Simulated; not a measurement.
## A series in volume scale on Hf

All results are calculated. Free energy against uniform scaling of the volume at fixed shape and fractions; periodic cell, basis, potentials, k mesh and filling as listed.

The cell before it is scaled or strained (space group Im-3m, No. 229):
```
CELL_PARAMETERS angstrom
-1.80500 1.80500 1.80500
1.80500 -1.80500 1.80500
1.80500 1.80500 -1.80500
ATOMIC_POSITIONS crystal
Hf 0.00000 0.00000 0.00000
```

Settings of every row: functional PBE; dispersion none; potentials PAW; wave cutoff 500 eV; density cutoff 2000 eV; k mesh 9x9x9; k shift 0x0x0; occupations fermi dirac; smearing width 0.1 eV; spin none.

Limits: coarse k mesh, up to 40 meV an atom off; no spin-orbit coupling, which can matter with elements this heavy.

```csv
row,volume scale,V (Å³/atom),pressure (GPa),energy above lowest point (meV/atom)
1,0.92,21.641,3.32,7.2
2,0.9467,22.269,0.39,0
3,0.9733,22.895,-2.21,3.6
4,1,23.523,-4.53,16.9
5,1.0267,24.151,-6.61,38.8
6,1.0533,24.777,-8.46,68.4
7,1.08,25.405,?,?
```

Question: what pressure and energy above lowest point should row 7 give?

Worked fit of pressure. Take u = (V_r/V)^(2/3) − 1 with V_r = 23.209 Å³ an atom, which is twice the finite (Eulerian) strain; such expansions in the strain, on which the Birch-Murnaghan equation of state is built, carry the rest volume and the bulk modulus. The shown rows have u = 0.04774, 0.02795, 0.00912, -0.00892, -0.02618, -0.04265. Least squares give pressure = −3.403 + 128.72 × u + 245.4 × u² + 173 × u³ GPa; a parabola predicts inner rows, each left out in turn, worse (root mean square 0.0059 against 0.003 GPa). All shown rows lie on it to the printed digit. The pressure vanishes at u = 0.0252, or V = 22.36 Å³ an atom, and there the bulk modulus at fixed shape and fractions is B = −V dP/dV = (2/3)(1 + u) dP/du = 96.7 GPa. The withheld row has u = -0.05849, so the fit gives −3.403 + 128.72 × (-0.05849) + 245.4 × (-0.05849)² + 173 × (-0.05849)³ = -10.13 GPa.

The calculation gave -10.12 GPa. The fit lies 0.01 GPa (0.074 % of the column's range) below it, one unit of the last digit. This row lies beyond the range of the fit.

Worked fit of energy above lowest point. Take u = (V_r/V)^(2/3) − 1 with V_r = 23.209 Å³ an atom, which is twice the finite (Eulerian) strain; such expansions in the strain, on which the Birch-Murnaghan equation of state is built, carry the rest volume and the bulk modulus. The shown rows have u = 0.04774, 0.02795, 0.00912, -0.00892, -0.02618, -0.04265. Least squares give energy above lowest point = 9.1 − 738.2 × u + 14978 × u² − 7293 × u³ meV/atom; a parabola predicts inner rows, each left out in turn, worse (root mean square 0.22 against 0.031 meV/atom). All shown rows lie on it to the printed digit. Its lowest point lies at u = 0.0251, or V = 22.36 Å³ an atom, and the curvature there gives the bulk modulus at fixed shape and fractions, B = (4/9)(1 + u)² E″(u)/V = 96.6 GPa. The withheld row has u = -0.05849, so the fit gives 9.1 − 738.2 × (-0.05849) + 14978 × (-0.05849)² − 7293 × (-0.05849)³ = 105.0 meV/atom.

The calculation gave 104.8 meV/atom. The fit lies 0.2 meV/atom (0.19 % of the column's range) above it; its largest miss of a shown row is 0.0 meV/atom. This row lies beyond the range of the fit.

Time and hardware: 7 timed runs behind this took 0.86 to 1 s of wall time each (median 0.88 s), on one thread (processor not recorded). The program was a development build.
